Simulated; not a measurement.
HfPt across functionals

```
Hf Pt
1.0
     3.32978    0.00000    0.00000
     0.00000    3.32978    0.00000
     0.00000    0.00000    3.32978
Hf Pt
1 1
Direct
  0.00000 0.00000 0.00000
  0.50000 0.50000 0.50000
```

Atoms are numbered in the order listed.

Structure from Materials Project entry mp-11455 (possibly hypothetical), not relaxed further.

No spin–orbit coupling, which matters for the heavy atoms here.

One fixed cell is solved with several functionals by full-potential LAPW, scalar-relativistically. A positive pressure means that the functional wants a larger cell.

Numerical set-up: a Γ-centred 11×11×11 k mesh, Fermi–Dirac smearing of 0.03 eV, basis error target 0.25 meV/atom, no spin polarisation.

```json
{"setting": "r²SCAN", "P (GPa)": "-2.31", "lowest level at Γ above −25 eV, from the valence-band top or, without a gap, the Fermi level (eV)": "?"}
{"setting": "LDA", "P (GPa)": "-10.16", "lowest level at Γ above −25 eV, from the valence-band top or, without a gap, the Fermi level (eV)": "-12.60"}
{"setting": "PBEsol", "P (GPa)": "-5.65", "lowest level at Γ above −25 eV, from the valence-band top or, without a gap, the Fermi level (eV)": "-12.55"}
{"setting": "PBE", "P (GPa)": "?", "lowest level at Γ above −25 eV, from the valence-band top or, without a gap, the Fermi level (eV)": "-12.60"}
```

(1) What belongs in the row "PBE", column "P (GPa)"?

(2) Give the missing entry: row "r²SCAN", column "lowest level at Γ above −25 eV, from the valence-band top or, without a gap, the Fermi level (eV)".

Answers

(1) 1.09.

(2) -13.02.

Time and hardware: 4 timed runs behind this (inputs of 2 atoms) needed 24 to 36 s of wall time each, on one thread (processor not recorded). Launch command: `dft run input.yaml --threads 1 --pin off --max-ram 2048MiB --backend cpu --events-out ev --progress --plain --runs-dir out`. The program was a development build.
